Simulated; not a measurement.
# Li3Bi: the cell at several levels of theory

One table from this session's results is given with a row withheld; the runs are named, their logs left out.

The runs shown are made with an electronic-structure code. PAW datasets, plane waves, zero pressure. Spin-unpolarised throughout; all numbers are computed.

### The system as given

The symmetry is Fm-3m (No. 225, cubic); a = 6.691 Å in the conventional setting, 18.72 Å³ an atom. Around Li lie 4 Bi at 2.90 Å and 4 Li at 2.90 Å; around Li lie 8 Li at 2.90 Å; around Bi lie 8 Li at 2.90 Å.

The structure in full:

```cif
data_structure
_symmetry_space_group_name_H-M 'P 1'
_symmetry_Int_Tables_number 1
_cell_length_a 4.7312
_cell_length_b 4.7312
_cell_length_c 4.7312
_cell_angle_alpha 60.000
_cell_angle_beta 60.000
_cell_angle_gamma 60.000
_cell_volume 74.89
loop_
_atom_site_label
_atom_site_type_symbol
_atom_site_fract_x
_atom_site_fract_y
_atom_site_fract_z
_atom_site_occupancy
Li1 Li 0.75000 0.75000 0.75000 1
Li2 Li 0.50000 0.50000 0.50000 1
Li3 Li 0.25000 0.25000 0.25000 1
Bi1 Bi 0.00000 0.00000 0.00000 1
```

Set-up of the first run:

Contents of input.yaml:

```yaml
crystal:
  lattice:
    - [0.0, 3.3454961995, 3.3454961995]
    - [3.3454961995, 0.0, 3.3454961995]
    - [3.3454961995, 3.3454961995, 0.0]
  atoms:
    - { symbol: Li, position: [0.75, 0.75, 0.75] }
    - { symbol: Li, position: [0.5, 0.5, 0.5] }
    - { symbol: Li, position: [0.25, 0.25, 0.25] }
    - { symbol: Bi, position: [0.0, 0.0, 0.0] }
kpoints:
  mp_grid: { grid: [6, 6, 6] }
hamiltonian:
  xc: pbe
scf:
  occupations: { method: fermi_dirac, width: 0.02 }
relax:
  f_tol: 0.005
  cell: {}
```

Run with:

```sh
> dft run input.yaml --threads 2 --pin off --max-ram 29491MiB --backend cpu --events-out ev --progress --plain --runs-dir out
```

Steps of the session up to this table: Relaxation with PBE; r2SCAN: cell and atoms; Relaxation with PBEsol; Relaxing with LDA; HSE06: cell and atoms.

One of the session's tables, all rows but one given; the rest of the session is left out.

| level | a (Å) | volume (Å³/atom) |
| --- | --- | --- |
| PBE | 6.723 | 18.990 |
| r2SCAN | 6.701 | 18.809 |
| PBEsol | 6.652 | 18.397 |
| LDA | ? | ? |
| HSE06 | 6.671 | 18.556 |

Q: Estimate the row for LDA from the others.

As computed: a (Å): 6.537; volume (Å³/atom): 17.459. In the column «a (Å)» it is the lowest.

From the start to the first minimum the volume moved by +1.4 %. LDA gives the smallest cell and PBE the largest; they differ by 8.8 % in volume, a mean of 2.8 % in length. The meshes differ: PBE 6×6×6, r2SCAN 6×6×6, PBEsol 6×6×6, LDA 6×6×6, HSE06 4×4×4.

Wall times with 4 atoms in the input: PBE relaxation, 2.8 s on 2 threads; PBEsol relaxation, 2.8 s on 2 threads; LDA relaxation, 3.1 s on 2 threads; r2SCAN relaxation, 6.6 s on 2 threads; HSE06 relaxation, 82 s on one NVIDIA H100 GPU, with 2 threads. They ran on 2 threads of AMD EPYC 7R13 (Zen 3), plus one NVIDIA H100 GPU for one of the runs. The times give a sense of scale, and aren't a controlled comparison. The hosts were shared, so the times are rough. The program was a development build.
